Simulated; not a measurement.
Run this with the program's Python interface and show what comes out.

Script `tbsi2_plan.py`:
```python
"""Dry run for TbSi2: grids, bands and k-points."""

import dft as az
import numpy as np

vectors = np.array([
    [3.847, 0.0, 0.0],
    [-1.9235, 3.3316, 0.0],
    [0.0, 0.0, 4.146],
])
structure = (
    az.Lattice.of(vectors)
    .atom("Tb", (0.0, 0.0, 0.0))
    .atom("Si", (1 / 3, 2 / 3, 0.5))
    .atom("Si", (2 / 3, 1 / 3, 0.5))
    .moments(Tb=6)
)

job = (
    structure.calculation()
    .functional(az.Functional.PBE)
    .occupations("fermi_dirac", width=0.1)
    .kpoints(7, 7, 6, center="gamma")
    .spin("collinear")
)
session = job.session()
print("features:", ", ".join(session.active_features))
print("SCF threshold (eV):", session.dr2_threshold)
planned = session.plan(dry_run=True)
told = planned.describe()
for name in ("ecut_ev", "ecutrho_ev", "n_bands", "nominal_top_band", "n_pw_range", "fft_dense", "fft_smooth", "n_sym_ops", "cell_volume_ang3"):
    print(f"{name:18s} {told[name]}")
print("irreducible k-points and weights")
for k, weight in zip(told.kpoints_frac, told.kweights):
    print(f"  {k[0]:8.4f} {k[1]:8.4f} {k[2]:8.4f}  {weight:.5f}")
```

```console
$ python tbsi2_plan.py
DeckWarning: basis.ecutwfc = 420 eV, auto-derived from the records' recommended cutoffs: set by Tb (normal level)
DeckWarning: where this run starts from atoms, the 4f shell of Tb (site 0, from 0) starts with a moment of 5.55 μB, by Hund's first rule and in the place of the 6.00 μB that the deck gives it, the [...]
features: AnyPaw, Paw, PbeFamilyXc, FractionalOccupations, CollinearSpin
SCF threshold (eV): 1e-07
ecut_ev            420.0
ecutrho_ev         1680.0
n_bands            21
nominal_top_band   14
n_pw_range         [1010, 1057]
fft_dense          [27, 27, 30]
fft_smooth         [25, 25, 27]
n_sym_ops          24
cell_volume_ang3   53.13789391920018
irreducible k-points and weights
    0.0000   0.0000   0.0000  0.00340
    0.0000   0.0000   0.1667  0.00680
    0.0000   0.0000   0.3333  0.00680
    0.0000   0.0000  -0.5000  0.00340
    0.0000   0.1429   0.0000  0.02041
    0.0000   0.1429   0.1667  0.04082
    0.0000   0.1429   0.3333  0.04082
    0.0000   0.1429  -0.5000  0.02041
    0.0000   0.2857   0.0000  0.02041
    0.0000   0.2857   0.1667  0.04082
    0.0000   0.2857   0.3333  0.04082
    0.0000   0.2857  -0.5000  0.02041
    0.0000   0.4286   0.0000  0.02041
    0.0000   0.4286   0.1667  0.04082
    0.0000   0.4286   0.3333  0.04082
    0.0000   0.4286  -0.5000  0.02041
    0.1429   0.1429   0.0000  0.02041
    0.1429   0.1429   0.1667  0.04082
    0.1429   0.1429   0.3333  0.04082
    0.1429   0.1429  -0.5000  0.02041
    0.1429   0.2857   0.0000  0.04082
    0.1429   0.2857   0.1667  0.08163
    0.1429   0.2857   0.3333  0.08163
    0.1429   0.2857  -0.5000  0.04082
    0.1429   0.4286   0.0000  0.02041
    0.1429   0.4286   0.1667  0.04082
    0.1429   0.4286   0.3333  0.04082
    0.1429   0.4286  -0.5000  0.02041
    0.2857   0.2857   0.0000  0.02041
    0.2857   0.2857   0.1667  0.04082
    0.2857   0.2857   0.3333  0.04082
    0.2857   0.2857  -0.5000  0.02041
```
(Warnings from the package without file and line, shortened.)

Timing: the run behind this (3 atoms in its input) took 1.2 s on one thread of Arm Neoverse N1. The host was shared with other jobs. The program was a development build.
